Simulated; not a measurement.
Trial structures of PbF2

PbF2 was placed in 7 structures, taken from a database of computed structures, borrowed from other compounds or built from prototypes, and relaxed with PBEsol and then r2SCAN+rVV10 in a plane-wave code, symmetry kept. Energies are static, from a final single point; gaps are the least over its mesh and special points. Computed values for non-magnetic cells; some structures come from databases, others from prototypes and may be hypothetical.

| start | ends in | volume (Å³/atom) | energy, r2SCAN+rVV10 (meV/atom) | gap, r2SCAN+rVV10 (eV) | shaken (PBEsol) |
| --- | --- | --- | --- | --- | --- |
| rutile | P4_2/mnm | 20.10 | 130 | 3.94 | returns (6 atoms) |
| fluorite | Fm-3m | 17.05 | 13 | 4.88 | returns (6 atoms) |
| anatase | I4_1/amd | 23.15 | 165 | 4.31 | not tested |
| MoS2 type (No. 187) | P-6m2 | 21.78 | 386 | 3.66 | falls 257 meV |
| database cell Pnma (12 atoms) | Pnma | 15.55 | 0 | 4.64 | returns (12 atoms) |
| TiS2 type (No. 12) | Fm-3m | 17.05 | 13 | 4.88 | returns (6 atoms) |
| PbI2 type (No. 166) | Fm-3m | 17.05 | 13 | 4.88 | returns (6 atoms) |

Energies count from the lowest cell; the last column tells what a randomly displaced small cell does when relaxed without symmetry, which tests only the distortions that fit it.

Of the symmetric cells the lowest is the one started from database cell Pnma (12 atoms), which ends in Pnma (No. 62), 13 meV an atom below the next (fluorite). PBEsol's relaxations put the cell from fluorite lowest instead. Other structures, not tried here, could lie lower.

The start from PbI2 type (No. 166), TiS2 type (No. 12) relaxes into the same structure as fluorite. The falls are PBEsol's, in meV an atom on the shaken cell's own mesh; a cell that falls isn't a minimum, and its place in the table may change once it distorts.

The cells in order of energy (the first three):
- database cell Pnma (12 atoms): Pnma, 15.55 Å³ an atom. Around Pb lie 9 F at 2.44–2.99 Å; around F lie 5 Pb at 2.44–2.99 Å; around F lie 4 Pb at 2.44–2.59 Å.
- fluorite: Fm-3m, 17.05 Å³ an atom. Pb has 8 F at 2.55 Å; F has 4 Pb at 2.55 Å.
- rutile: P4_2/mnm, 20.10 Å³ an atom. Pb has 6 F at 2.42–2.47 Å; F has 3 Pb at 2.42–2.47 Å.

The lowest symmetric cell:
```
CELL_PARAMETERS angstrom
6.35246 0.00000 0.00000
0.00000 3.85960 0.00000
0.00000 0.00000 7.61257
ATOMIC_POSITIONS crystal
Pb 0.25449 0.25000 0.89175
Pb 0.74551 0.75000 0.10825
Pb 0.75449 0.25000 0.60825
Pb 0.24551 0.75000 0.39175
F 0.46880 0.25000 0.15712
F 0.53120 0.75000 0.84288
F 0.96880 0.25000 0.34288
F 0.03120 0.75000 0.65712
F 0.64038 0.75000 0.43753
F 0.35962 0.25000 0.56247
F 0.14038 0.75000 0.06247
F 0.85962 0.25000 0.93753
```

Spin-orbit coupling is left out; in compounds of Pb, Bi, Tl or Hg it can lower a gap by up to about 1 eV, split its edges or invert the bands.

Wall times with 3 to 12 atoms in the input: r2SCAN+rVV10 single point (7 runs), 4.4 to 59 s each on 2 threads, plus one NVIDIA H100 GPU for one of the runs; r2SCAN+rVV10 relaxation (7 runs), 13 s to 3 min each on 2 threads, plus one NVIDIA H100 GPU for one of the runs; PBEsol relaxation (13 runs), 21 s to 12 min each on 2 threads, plus one NVIDIA H100 GPU for 2 of the runs. They ran on 2 threads of various AMD EPYC, Arm Neoverse and Intel Xeon processors, plus one NVIDIA H100 GPU for 4 of the runs. Launch command of the longest: `dft run input.yaml --threads 2 --pin off --max-ram 2211MiB --backend cpu --events-out ev --progress --plain --runs-dir out`. Each time covers all that its run computed. The hosts were shared, and the program was a development build.
